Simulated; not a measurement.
Ag3Sn (Pmmn)

Level of theory: DFT PBE, scalar-relativistic, plane waves, PAW.

Cutoff 420 eV; k points 8×6×8 on the computed 8-atom cell (Γ-centred); Gaussian smearing, width 0.10 eV; no spin polarisation.

The structure is relaxed at this level of theory with its symmetry kept. Whether it is the stable form of this composition wasn't checked.

Space group Pmmn:1 (No. 59). a = 4.888 Å, b = 6.042 Å, c = 5.261 Å, α = 90.00°, β = 90.00°, γ = 90.00°
| atom | site | symmetry | x | y | z |
| --- | --- | --- | --- | --- | --- |
| Ag | 4e | m.. | 0.0000 | 0.7490 | 0.3371 |
| Ag | 2b | mm2 | 0.5000 | 0.0000 | 0.1741 |
| Sn | 2a | mm2 | 0.0000 | 0.0000 | 0.8329 |

(1) Formation energy from the elements' standard states (uncorrected)?

(2) Density of states at the Fermi level?

(3) Löwdin character within 0.5 eV of the Fermi level?

(4) Bulk modulus?

(5) Its pressure derivative?

(6) Bader charges (e)?

Answers

(1) -0.026 eV/atom.

(2) 2.35 states/eV per cell.

(3) Sn 5p 50 %, Ag 5s 18 %, Ag 4d 14 %, unprojected 11 %.

(4) 78 GPa.

(5) 5.8.

(6) Ag (4 in the cell) -0.11, Ag (2 in the cell) -0.11, Sn (2 in the cell) 0.33.

Cost: 11 of the runs behind this took 4.6 s to 11 min of wall time each (median 42 s), on 1 to 2 threads of AMD EPYC 9R45 (Zen 5) or Intel Xeon at 2.5 GHz (Skylake/Cascade Lake), where recorded. Some hosts were shared, so the times are rough. The program was a development build.
